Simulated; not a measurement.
Structure: a 4-atom cell of SnS started from a crystallographic database, at its r2SCAN+rVV10 minimum. Space group Cmcm (No. 63), orthorhombic; a = 4.061 Å, b = 11.579 Å, c = 4.065 Å in the conventional setting, 23.89 Å³ an atom. Around Sn lie 5 S at 2.57–2.89 Å; around S lie 5 Sn at 2.57–2.89 Å.

```yaml
crystal:
  lattice:
    - [2.03032, -5.78955, 0.00000]
    - [2.03032, 5.78955, 0.00000]
    - [0.00000, 0.00000, 4.06471]
  atoms:
    - { symbol: Sn, position: [0.87475, 0.12525, 0.25000] }
    - { symbol: Sn, position: [0.12525, 0.87475, 0.75000] }
    - { symbol: S, position: [0.65244, 0.34756, 0.25000] }
    - { symbol: S, position: [0.34756, 0.65244, 0.75000] }
```

The questions ask for values computed with a PAW code on this geometry. (Simulation; no magnetic order is allowed.)

Task: What gap does r2SCAN give, and where are the band edges?

Result: r2SCAN gives an indirect gap of 0.33 eV, from Y–C₀ (0.95 of the way from Y) to Y; the least direct gap is 0.98 eV at T–Y (0.33 of the way from T).

Task: What does PBE+SOC give for the gap (6×6×6 mesh)?

Result: With PBE+SOC the valence top lies at Y–C₀ (0.95 of the way from Y) and the conduction bottom at Y, 0.18 eV higher; the smallest vertical gap, at T–Y (0.33 of the way from T), is 0.67 eV. Spin-orbit coupling itself accounts for -0.04 eV. The gap differs by -0.15 eV from r2SCAN's.

Task: How does the gap change from r2SCAN to PBE0 (4×4×4)?

Result: The PBE0 gap is indirect, 1.10 eV (Y–C₀ (0.95 of the way from Y) to Y), below the direct gap of 1.52 eV at T–Y (0.33 of the way from T). The gap differs by +0.77 eV from r2SCAN's.

Task: What does r2SCAN0 give for the gap (4×4×4 mesh)?

Result: With r2SCAN0 the valence top lies at Y–C₀ (0.95 of the way from Y) and the conduction bottom at Y, 1.24 eV higher; the smallest vertical gap, at T–Y (0.33 of the way from T), is 1.77 eV. The gap differs by +0.91 eV from r2SCAN's.

Task: Order these levels by the gap that they give, smallest first.
A. LDA
B. r2SCAN
C. r2SCAN0
D. Hartree-Fock
E. PBE
F. PBE0
G. HSE06

Result: A (0.15 eV), E (0.22 eV), B (0.33 eV), G (0.57 eV), F (1.10 eV), C (1.24 eV), D (4.89 eV).

Task: Roughly how does the cost of the LDA run (6×6×6) compare with r2SCAN's (6×6×6)?

Result: About 0.3 times as much (10 core-seconds against 30 core-seconds, on 4 threads of Arm Neoverse V1 (shared host)).

Task: Going by these computed values, what does each step up buy?

Result: Set against the finite-basis gap of 0.52 eV from G0W0@PBE (285 empty bands, 120 eV, 4×4×4), the closest functional is HSE06, which differs by +0.05 eV, at about 9 times r2SCAN's cost; G0W0 itself took about 21 times r2SCAN's cost. The others: r2SCAN -0.19, PBE -0.30, LDA -0.37, PBE0 +0.58, r2SCAN0 +0.72, Hartree-Fock +4.37 eV. The yardstick's own error is a tenth of an eV or more. r2SCAN covers 31 % of the step from PBE to HSE06, while HSE06 needs about 9 times r2SCAN's cost (on a coarser mesh). For gaps to 0.1 eV, spin-orbit coupling (up to 0.04 eV here) can be left out. Among these functionals the gap stays indirect.

Only the levels marked +SOC include spin-orbit coupling.

Where an edge lies off the special points, it is a point of the mesh or the k point where a search put PBE's edge or least direct gap, reused for the other functionals, whose own edges may lie a little apart; PBE's own value is read along its path and can be a few hundredths of an eV high.

The meshes of the hybrids are coarse, so their gaps aren't converged to the digits shown.
